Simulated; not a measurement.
CuI2: convergence with ecutrho ratio

The system is CuI2.

```
I Cu
1.0
     5.20038    0.00000    0.00000
     0.00000    5.20038    0.00000
     0.00000    0.00000    4.54417
I Cu
2 1
Direct
  0.49915 0.00650 0.00474
  0.00996 0.50845 0.99807
  0.99781 0.99558 0.00287
```

The cell comes from a database or a generator and needn't be the stable form of this composition.

The cell isn't the ideal one: atoms moved at random, drawn with an rms of 0.05 Å.

| Quantity | Value |
| --- | --- |
| Program | unnamed code |
| Task | convergence study |
| Functional | PBE |
| Potentials or basis | NC |
| Cutoff | 1252 eV |
| Density cutoff | 5007 eV |
| k mesh | 4 × 4 × 4 |
| Occupations | fermi-dirac, width 0.1 eV |
| Spin | no spin polarisation |

These are the settings of the first run; the series varies ecutrho ratio, with any setting tied to it.

Hardware: 2 threads of Arm Neoverse V2, with other jobs on the host.

| ecutrho ratio | energy less the tightest run, at zero smearing (meV/atom) | SCF cycles | CPU time (s) | peak memory (GiB) |
| --- | --- | --- | --- | --- |
| 4 | 0.00 | 8 | 30 | 0.67 |
| 5 | 0.00 | 8 | 30 | 0.73 |
| 6 | 0.00 | 8 | 31 | 0.82 |
| 8 | 0.00 | 8 | 31 | 0.94 |
| 10 | 0.00 | 8 | 32 | 1.1 |
| 12 | 0.00 | 8 | 34 | 1.4 |

Against the tightest run, the energy stays within 1 meV/atom from 4 on. The tightest run that finished is the yardstick and may itself not be fully converged.

Caveat, for the tightest run too: an odd number of electrons without spin polarisation forces a metal; a magnetic or distorted state may lie lower; the run has no spin polarisation; semilocal functionals often make such compounds metallic where correlation or magnetic order opens a gap, which also shifts bond lengths. Spin-orbit coupling is left out, which matters for the levels of I.
